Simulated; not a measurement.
CsAu across functionals

```
Cs Au
1.0
     4.28285    0.00000    0.00000
     0.00000    4.28285    0.00000
     0.00000    0.00000    4.28285
Cs Au
1 1
Direct
  0.00000 0.00000 0.00000
  0.50000 0.50000 0.50000
```

Atoms are numbered in the order listed.

The cell is the one relaxed in the Materials Project (mp-2667), not relaxed further here; entries there can be hypothetical.

Spin–orbit coupling is left out, though it moves levels of the heavy atoms by tenths of an eV or more.

One fixed cell is solved with several functionals by all-electron LAPW, scalar-relativistically. A positive pressure means that the functional wants a larger cell.

The runs use a Γ-centred 7×7×7 k mesh, Fermi–Dirac smearing of 0.02 eV, basis error target 1 meV/atom, no spin polarisation.

```
setting  P (GPa)  gap over the k mesh and a high-symmetry path (eV)  lowest level at Γ above −25 eV, from the valence-band top or, without a gap, the Fermi level (eV)
    LDA    -2.31                                               0.91                                                                                             -21.35
 PBEsol    -1.03                                               0.92                                                                                             -21.40
 r²SCAN    -0.08                                                  ?                                                                                                  ?
    PBE     0.73                                               1.00                                                                                             -21.47
```

What belongs in the row "r²SCAN", column "gap over the k mesh and a high-symmetry path (eV)"?

1.33.

Fill in "lowest level at Γ above −25 eV, from the valence-band top or, without a gap, the Fermi level (eV)" for the row "r²SCAN".

-22.19.

Time and hardware: 4 timed runs behind this (inputs of 2 atoms) took 7.7 to 13 s of wall time each, on one thread (processor not recorded). The program was a development build.
